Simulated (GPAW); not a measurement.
# NiO (Fm-3m) in GPAW: further runs

One crystal, NiO, is run at these levels: TASK, PBE+U; tasks: equation of state, band structure.

All numbers are computed with GPAW 26.7.0; they aren't measurements. Logs are shortened: lines on timing, memory, paths and dates and some standing lists are left out, and cuts for length are marked. The log counts tension as positive stress, the text compression.

**Experimental background.**

From “Local correlations, non-local screening, multiplets, and band formation in NiO”, 2012, arxiv:1210.6675, for a bulk crystal of NiO: band gap 4.3 eV.

The runs below are set against these values where they give the same quantity.

## 1. Starting point

The structure is cubic, space group Fm-3m (No. 225). The conventional cell has a = 4.172 Å, b = 4.172 Å, c = 4.172 Å, α = 90.00°, β = 90.00°, γ = 90.00°. Ni (site symmetry m-3m) is surrounded by 6 O at 2.09 Å. O (site symmetry m-3m) is surrounded by 6 Ni at 2.09 Å.

## 2. Equation of state, TASK, collinear spin, ferromagnetic start

run.py

```python
from ase.eos import EquationOfState
from ase.io import Trajectory
from ase.spacegroup import crystal
from ase.units import GPa
from gpaw import GPAW, PW

# Ni 4a
# O 4b
atoms = crystal(['Ni', 'O'],
                basis=[[0.0, 0.0, 0.0],
                       [0.5, 0.0, 0.0]],
                spacegroup=225, setting=1,  # Fm-3m
                cellpar=[4.17180328, 4.17180328, 4.17180328, 90.0, 90.0, 90.0],
                primitive_cell=True)
atoms.set_initial_magnetic_moments([1.0, 0.0])

traj = Trajectory('eos.traj', 'w')
volumes, energies = [], []
for x in [0.94, 0.96, 0.98, 1.0, 1.02, 1.04, 1.06]:
    a = atoms.copy()
    a.set_cell(atoms.cell * x**(1 / 3), scale_atoms=True)
    calc = GPAW(mode=PW(800),
                xc='MGGA_X_TASK+LDA_C_PW',
                kpts={'size': (8, 8, 8), 'gamma': True},
                occupations={'name': 'fermi-dirac', 'width': 0.05},
                nbands=22,
                convergence={'density': 1e-05, 'energy': 1e-05},
                maxiter=150,
                txt=f'eos-{x:.2f}.txt')
    a.calc = calc
    energies.append(a.get_potential_energy(force_consistent=True))
    volumes.append(a.get_volume())
    p = -a.get_stress()[:3].mean() / GPa
    calc.write(f'eos-{x:.2f}.gpw')
    traj.write(a)
    print(f'{x:.2f} {volumes[-1]:10.4f} A^3 {energies[-1]:14.6f} eV {p:9.3f} GPa', flush=True)

v0, e0, B = EquationOfState(volumes, energies, eos='birchmurnaghan').fit()
print(f'V0 = {v0:.4f} A^3, E0 = {e0:.6f} eV, B0 = {B / GPa:.2f} GPa')
```

Potentials or basis: GPAW PAW data sets (gpaw-data 1.2.1), pw.

The run is started by

```console
$ OMP_NUM_THREADS=1 python run.py
```

The log of the run:

```text
__  _  _
 | _ |_)|_||  |
 |__||  | ||/\| - 26.7.0

Input parameters:
  mode=PW(ecut=800.0),
  convergence={'density': 1e-05, 'energy': 1e-05},
  kpts=MonkhorstPack(size=(8, 8, 8), gamma=True),
  maxiter=150,
  nbands=22,
  occupations=Occupations(name='fermi-dirac', width=0.05),
  xc=XC(name='MGGA_X_TASK+LDA_C_PW')

Diagonalizing LCAO Hamiltonian
Converting LCAO to pw mode

              O

       Ni

Atoms  # Å, Bohr magnetons
|   | symbol |        x |        y |        z |    initial magnetic moments |
|---|--------|----------|----------|----------|-----------------------------|
| 0 |     Ni | 0.000000 | 0.000000 | 0.000000 | ( 0.0000,  0.0000,  1.0000) |
| 1 |      O | 2.057710 | 2.057710 | 2.057710 | ( 0.0000,  0.0000,  0.0000) |

Unit cell  # Å
| periodic |        x |        y |        z |  lengths |    angles |
|----------|----------|----------|----------|----------|-----------|
|      yes | 0.000000 | 2.057710 | 2.057710 | 2.910042 | 60.000000 |
|      yes | 2.057710 | 0.000000 | 2.057710 | 2.910042 | 60.000000 |
|      yes | 2.057710 | 2.057710 | 0.000000 | 2.910042 | 60.000000 |

Number of symmetries: 48
Symmetry operations  # r_c * U_cc + t_c -> r_c
|    | kind |            matrix            |
|----|------|------------------------------|
|  0 |  σ   |  1, 0, 0,  1, 0,-1,  1,-1, 0 |
|  1 |  C2  |  1, 0, 0,  1,-1, 0,  1, 0,-1 |
|  2 |  E   |  1, 0, 0,  0, 1, 0,  0, 0, 1 |
|  3 |  σ   |  1, 0, 0,  0, 0, 1,  0, 1, 0 |
|  4 |  C4  |  1, 0,-1,  1, 0, 0,  1,-1, 0 |
|  5 |  S6  |  1, 0,-1,  1,-1, 0,  1, 0, 0 |
|  6 |  σ   |  1, 0,-1,  0, 1,-1,  0, 0,-1 |
|  7 |  C3  |  1, 0,-1,  0, 0,-1,  0, 1,-1 |
|  8 |  S6  |  1,-1, 0,  1, 0, 0,  1, 0,-1 |
|  9 |  C4  |  1,-1, 0,  1, 0,-1,  1, 0, 0 |
| 10 |  C3  |  1,-1, 0,  0,-1, 1,  0,-1, 0 |
| 11 |  σ   |  1,-1, 0,  0,-1, 0,  0,-1, 1 |
| 12 |  σ   |  0, 1, 0,  1, 0, 0,  0, 0, 1 |
| 13 |  C4  |  0, 1, 0,  0, 1,-1, -1, 1, 0 |
| 14 |  C3  |  0, 1, 0,  0, 0, 1,  1, 0, 0 |
| 15 |  S6  |  0, 1, 0, -1, 1, 0,  0, 1,-1 |
| 16 |  C2  |  0, 1,-1,  1, 0,-1,  0, 0,-1 |
| 17 |  σ   |  0, 1,-1,  0, 1, 0, -1, 1, 0 |
| 18 |  S4  |  0, 1,-1,  0, 0,-1,  1, 0,-1 |
| 19 |  C4  |  0, 1,-1, -1, 1, 0,  0, 1, 0 |
| 20 |  C3  |  0, 0, 1,  1, 0, 0,  0, 1, 0 |
| 21 |  σ   |  0, 0, 1,  0, 1, 0,  1, 0, 0 |
| 22 |  S6  |  0, 0, 1,  0,-1, 1, -1, 0, 1 |
| 23 |  C4  |  0, 0, 1, -1, 0, 1,  0,-1, 1 |
| 24 |  S4  |  0, 0,-1,  1, 0,-1,  0, 1,-1 |
| 25 |  C3  |  0, 0,-1,  0, 1,-1,  1, 0,-1 |
| 26 |  C2  |  0, 0,-1,  0,-1, 0, -1, 0, 0 |
| 27 |  S6  |  0, 0,-1, -1, 0, 0,  0,-1, 0 |
| 28 |  S4  |  0,-1, 1,  1,-1, 0,  0,-1, 0 |
| 29 |  C4  |  0,-1, 1,  0, 0, 1, -1, 0, 1 |
| 30 |  C2  |  0,-1, 1,  0,-1, 0,  1,-1, 0 |
| 31 |  σ   |  0,-1, 1, -1, 0, 1,  0, 0, 1 |
| 32 |  C3  |  0,-1, 0,  1,-1, 0,  0,-1, 1 |
| 33 |  S6  |  0,-1, 0,  0, 0,-1, -1, 0, 0 |
| 34 |  S4  |  0,-1, 0,  0,-1, 1,  1,-1, 0 |
| 35 |  C2  |  0,-1, 0, -1, 0, 0,  0, 0,-1 |
| 36 |  C2  | -1, 1, 0,  0, 1, 0,  0, 1,-1 |
| 37 |  S6  | -1, 1, 0,  0, 1,-1,  0, 1, 0 |
| 38 |  S4  | -1, 1, 0, -1, 0, 1, -1, 0, 0 |
| 39 |  C3  | -1, 1, 0, -1, 0, 0, -1, 0, 1 |
| 40 |  S6  | -1, 0, 1,  0, 0, 1,  0,-1, 1 |
| 41 |  C2  | -1, 0, 1,  0,-1, 1,  0, 0, 1 |
| 42 |  C3  | -1, 0, 1, -1, 1, 0, -1, 0, 0 |
| 43 |  S4  | -1, 0, 1, -1, 0, 0, -1, 1, 0 |
| 44 |  C2  | -1, 0, 0,  0, 0,-1,  0,-1, 0 |
| 45 |  i   | -1, 0, 0,  0,-1, 0,  0, 0,-1 |
| 46 |  σ   | -1, 0, 0, -1, 1, 0, -1, 0, 1 |
| 47 |  C2  | -1, 0, 0, -1, 0, 1, -1, 1, 0 |

BZ-sampling:
  Number of BZ points: 512
  Number of IBZ points: 29

  Monkhorst-Pack size: [8, 8, 8]
  Monkhorst-Pack shift: [0.0625, 0.0625, 0.0625]

K-points  # in reciprocal-cell coordinates
|     |                                coordinates |     weight |
|-----|--------------------------------------------|------------|
|   0 | (  0.00000000,   0.00000000,   0.00000000) | 0.00195312 |
|   1 | (  0.12500000,   0.12500000,   0.00000000) | 0.01171875 |
|   2 | (  0.12500000,   0.12500000,   0.12500000) | 0.01562500 |
|   3 | (  0.25000000,   0.12500000,   0.12500000) | 0.02343750 |
|   4 | (  0.25000000,   0.25000000,   0.00000000) | 0.01171875 |
|   5 | (  0.25000000,   0.25000000,   0.12500000) | 0.04687500 |
|   6 | (  0.25000000,   0.25000000,   0.25000000) | 0.01562500 |
|   7 | (  0.37500000,   0.25000000,  -0.37500000) | 0.04687500 |
|   8 | (  0.37500000,   0.25000000,   0.12500000) | 0.04687500 |
|   9 | (  0.37500000,   0.25000000,   0.25000000) | 0.04687500 |
| ... |                                            |            |
|  28 | (  0.50000000,   0.50000000,   0.50000000) | 0.00781250 |

Plane wave coefficients: 934
Cutoff: 800.0 eV

Spin-components: 2 (collinear spins)
Bands:           22
Projectors:      11
Spin-degeneracy: 1
Datatype:        complex128

Parallelization:
  kpt:    1
  domain: 1
  band:   1

Density:
  Valence electrons: 22.0
  Components: 2
  Grid points: [20 20 20]
  Charge: 0.0  # |e|

Potential:
  Grid points: [20 20 20]

species:
  Ni:
    name:    Nickel
    Z:       28.0
    valence: 16
    core:    12
    charge:  0.0  # [|e|]
    compensation charges:
      type: gauss
      rc: 0.36  # [Å]
      lmax: 2
    cutoffs:
      filter: 2.14  # [Å]
      core: 1.98  # [Å]
    projectors
    | kind |    occ | energy [eV] | rcut [Å] |
    |------|--------|-------------|----------|
    |   4s |  2.000 |      -5.642 |    1.164 |
    |   3p |  6.000 |     -71.394 |    1.207 |
    |   4p |  0.000 |      -1.226 |    1.207 |
    |   3d |  8.000 |      -8.875 |    1.138 |
    |    s |        |      21.570 |    1.164 |
    |    d |        |      18.337 |    1.138 |

    Using partial waves for Ni as LCAO basis

  O:
    name:    Oxygen
    Z:       8.0
    valence: 6
    core:    2
    charge:  0.0  # [|e|]
    compensation charges:
      type: gauss
      rc: 0.21  # [Å]
      lmax: 2
    cutoffs:
      filter: 1.17  # [Å]
      core: 0.83  # [Å]
    projectors
    | kind |    occ | energy [eV] | rcut [Å] |
    |------|--------|-------------|----------|
    |   2s |  2.000 |     -23.961 |    0.688 |
    |   2p |  4.000 |      -9.029 |    0.598 |
    |    s |        |       3.251 |    0.688 |
    |    p |        |      18.182 |    0.598 |
    |    d |        |       0.000 |    0.619 |

    Using partial waves for O as LCAO basis

Reference energy: -43408.850748  # eV

eigensolver:
  PPCG
  Converge bands: occupied
  niter=2

density mixing:
  MSR1-Mixer
  Pratt-step length: 0.05
  Maximum mixing coefficient: 0.75
  Old densities: 10
  SVD Regularization: 0.005
  Good broyden scale: 1.0
  Trust region scale: 1.0
  Backstep threshold: 4.0
  History deletion threshold: 6.0
  Fourier metric: weight=20.0, sigma=0.015

occupation numbers:
  Fermi-Dirac:
    width: 0.0500  # eV

poisson solver:
  ecut: 6400.0  # eV

xc functional:
  name: MGGA_X_TASK+LDA_C_PW with 2 nearest neighbor stencil

convergence criteria:
- Maximum integral of absolute [dens]ity change: 1e-05 electrons / valence electron
- Maximum [total energy] change in last 3 cyles: 1e-05 eV / valence electron
- Maximum integral of absolute [eigenst]ate change: 4e-08 eV^2 / valence electron
maximum number of iterations: 150

SCF iterations
|iter     | |      energy | eigst |  dens |  magmom |
|---------|-|-------------|-------|-------|---------|
|iter:   1| |  -17.865201 | +0.29 |       |  +1.0004|
|iter:   2| |   -2.641991 | -1.16 | -1.11 |  +1.0114|
|iter:   3| |   -5.915571 | -1.31 | -1.11 |  +0.8858|
|iter:   4| |   -2.457333 | -1.48 | -0.88 |  +1.0420|
|iter:   5| |   -2.647338 | -1.82 | -1.41 |  +1.1853|
|iter:   6| |   -2.989682 | -2.34 | -1.47 |  +1.6042|
|iter:   7| |   -3.330072 | -1.98 | -1.56 |  +1.9156|
|iter:   8| |   -3.047804 | -2.28 | -1.39 |  +1.8694|
|iter:   9| |   -3.065874 | -3.43 | -2.15 |  +1.9883|
|iter:  10| |   -3.065360 | -3.92 | -2.63 |  +1.9825|
|iter:  11| |   -3.065489 | -5.13 | -2.85 |  +2.0084|
|iter:  12| |   -3.065508c| -6.17 | -3.26 |  +2.0020|
|iter:  13| |   -3.065509c| -7.38 | -3.95 |  +1.9998|
|iter:  14| |   -3.065509c| -8.33c| -4.52 |  +2.0000|
|iter:  15| |   -3.065509c| -8.00c| -5.03c|  +1.9999|

Converged in 15 steps
Energy contributions relative to reference atoms: (reference = -43408.850748)

Energy contributions:
  Kinetic:          50.951501
  Coulomb:         -42.229693
  Zero:              0.152074
  External:          0.000000
  Xc:              -11.939382
  Entropy:          -0.000018
  Spinorbit:         0.000000
  ----------------------------
  Free energy:      -3.065518
  Extrapolated:     -3.065509

dipole moment: (-8.164229, -8.164229, -8.164229)  # |e|*Ang

Total magnetic moment: (0.000000, 0.000000, 1.999936)

Local magnetic moments
|        x |        y |        z |
|----------|----------|----------|
| 0.000000 | 0.000000 | 1.716069 |  # Ni   0
| 0.000000 | 0.000000 | 0.231646 |  # O    1

Fermi level: 8.872
Eigenvalues  # (at kpt = [0.000, 0.000, 0.000])
| band index |      eig [eV] | occ [0-1] |      eig [eV] | occ [0-1] |
|------------|---------------|-----------|---------------|-----------|
|          0 |       -60.257 |     1.000 |       -57.088 |     1.000 |
|        ... |               |           |               |           |
|          3 |       -14.194 |     1.000 |       -13.647 |     1.000 |
|          4 |         4.455 |     1.000 |         5.844 |     1.000 |
|          5 |         4.455 |     1.000 |         5.844 |     1.000 |
|          6 |         4.930 |     1.000 |         5.844 |     1.000 |
|          7 |         4.930 |     1.000 |         6.514 |     1.000 |
|          8 |         4.930 |     1.000 |         6.514 |     1.000 |
[... 8 lines left out ...]
|         17 |        34.448 |     0.000 |        34.977 |     0.000 |
|         18 |        34.448 |     0.000 |        34.977 |     0.000 |
|        ... |               |           |               |           |
|         21 |        37.189 |     0.000 |        38.125 |     0.000 |

Gap: 0.636 eV
Transition (v -> c):
  (s=0, k=28, n=11, [0.50, 0.50, 0.50]) -> (s=1, k=0, n=10, [0.00, 0.00, 0.00])
Direct/indirect transitions are different
Direct gap: 1.567 eV
Transition at: (s=1, k=4, n=9, [0.25, 0.25, 0.00])

Stress tensor  # eV/Ang^3
|         x |         y |         z |
|-----------|-----------|-----------|
| -0.201389 | -0.000000 | -0.000000 |
| -0.000000 | -0.201389 |  0.000000 |
| -0.000000 |  0.000000 | -0.201389 |

# Writing to eos-0.96.gpw (mode='')
```

Run time: 5 min. Hardware: 1 thread of Intel Xeon 6975P-C (Granite Rapids), shared host; peak memory 0.73 GiB.

Results:

```yaml
Equilibrium_volume: "10.00 Å³/atom (rough: see the caveat)"
Bulk_modulus: 175 GPa (rough)
```

Energy against volume, from the lowest point:
```csv
volume (Å³/atom),energy (meV/atom)
8.531,147.32
8.713,106.83
8.894,73.51
9.076,46.79
9.257,26.01
9.439,10.58
9.620,0.00
```

Caveat: the minimum lies near or beyond the end of the volumes run; the PAW data sets were made with another functional, which shifts forces and pressure a little.

## 3. Band structure, PBE+U, collinear spin, ferromagnetic start

run.py

```python
from ase.dft.bandgap import bandgap
from ase.io import read, write
from ase.units import GPa
from gpaw import GPAW, PW

atoms = read('NiO.xyz')
atoms.set_initial_magnetic_moments([1.0, 0.0])

calc = GPAW(mode=PW(800),
            xc='PBE',
            kpts={'size': (8, 8, 8), 'gamma': True},
            occupations={'name': 'fermi-dirac', 'width': 0.05},
            setups={'Ni': ':d,1.0'},
            nbands=22,
            convergence={'density': 1e-05, 'energy': 1e-05},
            maxiter=150,
            txt='gpaw.txt')
atoms.calc = calc
energy = atoms.get_potential_energy()
forces = atoms.get_forces()
stress = atoms.get_stress()
calc.write('gs.gpw')
write('result.traj', atoms)
print(f'Energy: {energy:.6f} eV')
print('Forces (eV/A):')
print(forces.round(4))
print('Stress (GPa):', (stress / GPa).round(3))
print('Moments:', calc.get_magnetic_moments().round(3))
print('Fermi level:', round(calc.get_fermi_level(), 4), 'eV')
print(f'Gap: {bandgap(calc)[0]:.4f} eV, direct: {bandgap(calc, direct=True)[0]:.4f} eV')

path = atoms.cell.bandpath('GXWKGLUWLK,UX', npoints=60, eps=1e-4)
bs_calc = calc.fixed_density(kpts=path, symmetry='off', nbands=31,
                             convergence={'bands': 'CBM+6.0', 'eigenstates': 1e-6}, txt='bands.txt')
bs = bs_calc.band_structure()
bs.write('bs.json')
print(f'Gap on the path: {bandgap(bs_calc)[0]:.4f} eV')
```

NiO.xyz

```xyz
2
Lattice="0.0000000000 2.0859016414 2.0859016414 2.0859016414 0.0000000000 2.0859016414 2.0859016414 2.0859016414 0.0000000000" Properties=species:S:1:pos:R:3 pbc="T T T"
Ni     0.0000000000      0.0000000000      0.0000000000
O      2.0859016414      2.0859016414      2.0859016414
```

Potentials or basis: GPAW PAW data sets (gpaw-data 1.2.1), pw.

The run is started by

```console
$ OMP_NUM_THREADS=1 python run.py
```

Wall time 37 s (1 thread of Intel Xeon 6975P-C (Granite Rapids), shared host); peak memory 0.26 GiB.

It converged, with:

```yaml
Free_energy: -12.7106 eV
Pressure: 2.0 GPa
Band_gap_along_the_path: none (metal or under the smearing width)
Net_moment: 0.00 μB per cell
```

Levels at the corners of the path, in eV from the Fermi level:
Spin up:
| point | band 7 | band 8 | band 9 | band 10 | band 11 | band 12 | band 13 |
| --- | --- | --- | --- | --- | --- | --- | --- |
| Γ | -3.31 | -2.28 | -2.28 | -2.28 | -1.63 | -1.63 | 1.45 |
| X | -4.60 | -3.26 | -1.22 | -1.15 | -1.15 | -0.67 | 6.25 |
| W | -5.92 | -1.55 | -1.55 | -1.15 | -0.80 | 0.03 | 8.56 |
| K | -5.21 | -2.13 | -1.29 | -1.09 | -0.51 | 0.02 | 7.86 |
| Γ | -3.31 | -2.28 | -2.28 | -2.28 | -1.63 | -1.63 | 1.45 |
| L | -5.62 | -1.40 | -1.40 | -1.02 | 1.27 | 1.27 | 5.45 |
| U | -5.21 | -2.13 | -1.29 | -1.09 | -0.51 | 0.02 | 7.86 |
| W | -5.92 | -1.55 | -1.55 | -1.15 | -0.80 | 0.03 | 8.56 |
| L | -5.62 | -1.40 | -1.40 | -1.02 | 1.27 | 1.27 | 5.45 |
| K | -5.21 | -2.13 | -1.29 | -1.09 | -0.51 | 0.02 | 7.86 |
| U | -5.21 | -2.13 | -1.29 | -1.09 | -0.51 | 0.02 | 7.86 |
| X | -4.60 | -3.26 | -1.22 | -1.15 | -1.15 | -0.67 | 6.25 |
Spin down:
| point | band 7 | band 8 | band 9 | band 10 | band 11 | band 12 | band 13 |
| --- | --- | --- | --- | --- | --- | --- | --- |
| Γ | -3.31 | -2.28 | -2.28 | -2.28 | -1.63 | -1.63 | 1.45 |
| X | -4.60 | -3.26 | -1.22 | -1.15 | -1.15 | -0.67 | 6.25 |
| W | -5.92 | -1.55 | -1.55 | -1.15 | -0.80 | 0.03 | 8.56 |
| K | -5.21 | -2.13 | -1.29 | -1.09 | -0.51 | 0.02 | 7.86 |
| Γ | -3.31 | -2.28 | -2.28 | -2.28 | -1.63 | -1.63 | 1.45 |
| L | -5.62 | -1.40 | -1.40 | -1.02 | 1.27 | 1.27 | 5.45 |
| U | -5.21 | -2.13 | -1.29 | -1.09 | -0.51 | 0.02 | 7.86 |
| W | -5.92 | -1.55 | -1.55 | -1.15 | -0.80 | 0.03 | 8.56 |
| L | -5.62 | -1.40 | -1.40 | -1.02 | 1.27 | 1.27 | 5.45 |
| K | -5.21 | -2.13 | -1.29 | -1.09 | -0.51 | 0.02 | 7.86 |
| U | -5.21 | -2.13 | -1.29 | -1.09 | -0.51 | 0.02 | 7.86 |
| X | -4.60 | -3.26 | -1.22 | -1.15 | -1.15 | -0.67 | 6.25 |

Caveat: the stock nickel data set gives pressures a few GPa off other programs; the run has no moments, though such compounds are often magnetic; a magnetic state may lie lower.

## 4. Against experiment

Step 3. Measured gap of NiO: 4.3 eV (quoted in “Local correlations, non-local screening, multiplets, and band formation in NiO”, 2012, arxiv:1210.6675). This calculation gives 0.00 eV (-4.30 eV). So large a miss can be the level of theory's own, or it may mean another phase, state or a wrong row. The value is that of PBE+U, without temperature or zero-point motion.
